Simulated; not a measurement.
The system is LuCuS2.

```
Lu Cu S
1.0
     3.82995    0.00000    0.00000
    -1.91498    3.31684    0.00000
     0.00000    0.00000    6.06581
Lu Cu S
1 1 2
Cartesian
  0.0000 2.2112 0.0174
  1.9150 1.1056 2.4122
  0.0000 0.0000 1.6319
  1.9150 1.1056 4.6915
```

The cell comes from a database or a generator and needn't be the stable form of this composition.

Program: an electronic-structure code. Alike in all runs: task single point; level HSE06 form with a typed share of exact exchange; potentials or basis built-in PAW; no spin polarisation; cell as given; k mesh 4 × 4 × 3; cutoff (eV) 420; smearing fermi-dirac 0.05 eV; the mesh is coarse, so values aren't converged.

Q: Order these runs on this cell by their band gap on the k mesh, lowest first.
A. share of exact exchange 0.5
B. share of exact exchange 0.4
C. share of exact exchange 0.25
D. share of exact exchange 0.3

A: C (2.49 eV), D (2.71 eV), B (3.18 eV), A (3.66 eV).

Caveats: all runs use coarse meshes; odd divisions of the mesh miss points on the zone boundary, where band edges often lie, so the gap on the mesh can be too wide; spin-orbit coupling is left out, which moves the levels of the heavy elements.

A k mesh can miss the band edges.

Timing: 4 timed runs behind this (inputs of 4 atoms) took 29 to 31 s of wall time each, on 2 threads of Arm Neoverse V2. Launch command: `dft run input.yaml --threads 2 --pin off --max-ram 5632MiB --backend cpu --events-out ev --progress --plain --runs-dir out`. The hosts were shared, so the times are rough. The program was a development build.
